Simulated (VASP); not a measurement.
**CaHBr under changes of volume**

One of the cells (20.017 Å³/atom); the others are scaled copies at fixed shape and fractional positions:

```
CELL_PARAMETERS angstrom
3.88355 0.00000 0.00000
0.00000 3.88355 0.00000
0.00000 0.00000 7.96339
ATOMIC_POSITIONS crystal
Br 0.50000 0.00000 0.33000
Br 0.00000 0.50000 0.67000
Ca 0.50000 0.00000 0.86000
Ca 0.00000 0.50000 0.14000
H 0.50000 0.50000 0.00000
H 0.00000 0.00000 0.00000
```

```yaml
Program: VASP 6.6.1
Functional: PBEsol
Potentials_or_basis: VASP PAW PBE potentials, release 64 (Br, Ca_sv, H)
Cutoff: 520 eV
k_mesh: 7 × 7 × 4
Occupations: fermi-dirac, width 0.05 eV
Spin: no spin polarisation
```

| volume (Å³/atom) | energy over the lowest point (meV/atom) | pressure (GPa) | gap on the mesh (eV) | largest force (eV/Å) |
| --- | --- | --- | --- | --- |
| 18.447 | 5.55 | 2.0 | 3.69 | 1.319 |
| 18.840 | 1.64 | 1.1 | 3.69 | 1.261 |
| 19.232 | 0.00 | 0.2 | 3.68 | 1.204 |
| 20.017 | 2.68 | -1.3 | 3.66 | 1.099 |
| 20.410 | ? | ? | ? | ? |
| 20.802 | 12.07 | -2.6 | 3.64 | 1.002 |

Question: What does the run at 20.410 Å³/atom give?

Answer: Energy over the lowest point 6.62 meV/atom; pressure -2.0 GPa; gap on the mesh 3.65 eV; largest force 1.049 eV/Å.

Worked out: A Birch-Murnaghan fit of order 3 (a polynomial in V^(-2/3)) to the other rows has its minimum at 19.34 Å³/atom with B0 = V·E''(V) = 40 GPa and B' = 4.0 at fixed shape and positions, which overstates the stiffness. It gives 6.62 meV/atom at 20.410 Å³/atom, against the run's 6.62, and -dE/dV = -1.9 GPa, against -2.0. A straight line through the other rows of the gap, of slope -0.443 eV per unit of ln V, gives 3.65 eV, against the run's 3.65.

Energies are extrapolated to zero smearing.

Caveats: the PAW data sets were made with another functional, which shifts forces and pressure a little; an odd mesh through Γ misses points on the zone boundary, where band edges often lie. Spin-orbit coupling on Br is left out.

Run times: 6 timed runs behind this (PBEsol equation of state; inputs of 6 atoms) took 41 to 69 s of wall time each (median 55 s), on 2 MPI ranks of Intel Xeon Platinum 8488C (Sapphire Rapids). Launch command: `mpirun -np 2 vasp_std > vasp.out`. The hosts were shared with other jobs.
